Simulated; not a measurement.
Write the native input for the program that does the following.

| Quantity | Value |
| --- | --- |
| Task | single point |
| Functional | PBE |
| Potentials or basis | built-in PAW |
| Cutoff | 420 eV (not typed: the program's choice for these potentials) |
| k mesh | 8 × 8 × 8 |
| Occupations | gaussian, width 0.027 eV |
| Spin | no spin polarisation |

SnS:

```
CELL_PARAMETERS angstrom
0.00000 2.90000 2.90000
2.90000 0.00000 2.90000
2.90000 2.90000 0.00000
ATOMIC_POSITIONS crystal
Sn 0.50000 0.50000 0.50000
S 0.00000 0.00000 0.00000
```

Measurements of this composition are mostly on another form, of space group No. 62.

These files were run (other wordings do the same):

input.yaml

```yaml
crystal:
  lattice:
    - [0.0, 2.9, 2.9]
    - [2.9, 0.0, 2.9]
    - [2.9, 2.9, 0.0]
  atoms:
    - { symbol: Sn, position: [0.5, 0.5, 0.5] }
    - { symbol: S, position: [0.0, 0.0, 0.0] }
hamiltonian:
  xc: pbe
  pseudopotentials: { kind: paw }
kpoints:
  mp_grid: { grid: [8, 8, 8] }
scf:
  occupations: { method: gaussian, width: 0.027 }
output:
  forces: true
  stress: true
  eigenvalues: true
```

Potentials or basis: built-in PAW.

The run is started by

```sh
$ dft run input.yaml --threads 2 --pin off --max-ram 5632MiB --backend cpu --events-out ev --progress --plain --runs-dir out
```

Results of the run:

The pressure is 1.3 GPa and the band gap on the k mesh is 0.63 eV, direct.

Caveat: spin-orbit coupling is left out, which moves the levels of the heavy elements.

It took 0.46 s on 2 threads of Intel(R) Xeon(R) 6975P-C (Granite Rapids), on a shared host, peak memory 0.35 GiB.
